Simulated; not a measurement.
**GaAs: equation of state with r2SCAN**

The system is GaAs.

```
As Ga
1.0
     2.67506    0.00000    0.00000
     0.00000    5.26948    0.00000
     0.00000    0.00000    2.82210
As Ga
1 1
Direct
  0.00000 0.00000 0.00061
  0.00000 0.50000 0.64939
```

Measurements of this composition are mostly on another form, of space group No. 216.

```yaml
Program: an electronic-structure code
Task: equation of state
Functional: r2SCAN
Potentials_or_basis: all-electron LAPW, scalar-relativistic
Basis_error_allowed: 0.001 eV/atom
k_mesh: 10 × 5 × 9
Occupations: fermi-dirac, width 0.05 eV
Spin: no spin polarisation
```

* Equilibrium volume: 19.18 Å³/atom
* Bulk modulus at fixed shape and positions: 70 GPa
* Pressure derivative of the bulk modulus: 4.5

Energy against volume, from the lowest point:
```tsv
volume (Å³/atom)	energy (meV/atom)
18.697	2.75
19.095	0.00
19.493	0.97
19.890	5.24
20.288	12.47
20.686	22.34
21.084	34.57
```

All runs of the series together: 6 min on 1 thread of Arm Neoverse V1 (shared host).

Caveat: the cell was scaled at fixed shape and fractional positions, which overstates the stiffness of a crystal with free parameters, most of all of layers and chains.
